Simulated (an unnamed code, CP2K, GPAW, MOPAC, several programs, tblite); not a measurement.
**WSe2 from cheap methods to r2SCAN**

WSe2 is computed with 8 methods, up to r2SCAN.

Program: MOPAC, tblite, CP2K, the unnamed code (versions at each run). Level of theory: no spin polarisation, static lattice; gaps from single points on the cell relaxed beforehand with r²SCAN+rVV10. These are calculated values, not measurements.

### Step 1. Starting point

It takes space group P6_3/mmc (No. 194, hexagonal). The conventional cell has a = 3.300 Å, b = 3.300 Å, c = 13.149 Å, α = 90.00°, β = 90.00°, γ = 120.00°. Around W (site symmetry -6m2) lie 6 Se at 2.53 Å. Se (site symmetry 3m) has 3 W at 2.53 Å as nearest neighbours.

Structure file:

```
CELL_PARAMETERS angstrom
3.29967 0.00000 0.00000
-1.64983 2.85760 0.00000
0.00000 0.00000 13.14870
ATOMIC_POSITIONS crystal
W 0.33333 0.66667 0.25000
W 0.66667 0.33333 0.75000
Se 0.66667 0.33333 0.37666
Se 0.66667 0.33333 0.12334
Se 0.33333 0.66667 0.87666
Se 0.33333 0.66667 0.62334
```

The structure type (2H (MoS2) bulk) is imposed and need not be the compound's stable one.

**Question.** The methods are PM7, GFN1-xTB (tblite), GFN2-xTB (tblite), PBE/DZVP, PBE/SZV, coarse PBE, PBE, r2SCAN. What gap does r2SCAN give on this cell, and which other methods (full PBE left aside) come nearest to r2SCAN and farthest in gap?

| quantity | value |
| --- | --- |
| r2SCAN | gap 1.14 eV |
| gap: nearest and farthest of the other methods | PBE/DZVP, coarse PBE (about 0.11 eV off); GFN1-xTB (tblite) (+0.85 eV) |

**Reading.** For the gap (full PBE left aside), PBE/DZVP, coarse PBE tie for nearest to r2SCAN; GFN1-xTB (tblite) is farthest. A minimal basis or a coarse cutoff and mesh shifts results by its own error, so closeness to r2SCAN can be chance. Cluster runs see only the k-points that fold onto the zone centre, so their gaps can miss the band edges. PM7 ended in an unphysical state and is left out of the comparison. No r2SCAN modulus is at hand, so moduli aren't ranked. CPU times on this cell: r2SCAN, 43 s. r2SCAN is a yardstick, not the truth: it usually gives gaps below the measured ones. Spin-orbit coupling is left out throughout. Against the measured gap of WSe2, 1.3 eV (indirect; “Time-resolved XUV ARPES with tunable 24–33 eV laser pulses at 30 meV resolution”, 2019, pmc:6684652), the calculated 1.14 eV is off by -0.16 eV. That value is r2SCAN's. Of all methods here r2SCAN lies nearest to the measured gap (1.14 eV).

Hardware used for the timed runs behind this: 1 to 2 threads of Arm Neoverse V1. The hosts were shared with other jobs. The unnamed code was a development build.
